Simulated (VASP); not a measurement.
The system is TaN.

```
Ta N
1.0
     3.04800    0.00000    0.00000
    -1.52400    2.63965    0.00000
     0.00000    0.00000    4.91800
Ta N
2 2
Direct
  0.00000 0.00000 0.00000
  0.00000 0.00000 0.50000
  0.33333 0.66667 0.25000
  0.66667 0.33333 0.75000
```

Base run:

```yaml
Program: VASP 6.6.1
Functional: r2SCAN
Potentials_or_basis: VASP PAW PBE potentials, release 64 (Ta_pv, N)
Cutoff: 520 eV
k_mesh: 7 × 7 × 4
Occupations: gaussian, width 0.05 eV
Spin: collinear spin, ferromagnetic start
Starting_moments: "[0.5, 0.5, 0.0, 0.0] μB"
Fixed_moment: 0 μB
Hubbard_terms: Ta d U = 6 eV
```

Its results: pressure 80.5 GPa; net moment 0.00 μB per cell.

Problem. The run is repeated on the same cell with these changes: fixed moment from 0 μB to none; hubbard terms from Ta d U = 6 eV to Ta d U = 8 eV. What comes out?

Solution. Pressure 89.3 GPa; net moment 0.06 μB per cell; site moments Ta +0.02; N -0.00 μB.

Caveats: the pressure on the cell as given is tens of GPa; the PAW data sets were made with another functional, which shifts forces and pressure a little; the total moment is fixed, so each spin has its own Fermi level (some runs).

Cost: of two timed runs behind this (r2SCAN+U single point; inputs of 4 atoms), the shorter needed 7 min of wall time and the longer 7.3 min, on one MPI rank of AMD EPYC 7R43 (Zen 3). Launch command: `mpirun -np 1 vasp_std > vasp.out`. The hosts were shared with other jobs, which can slow a run.
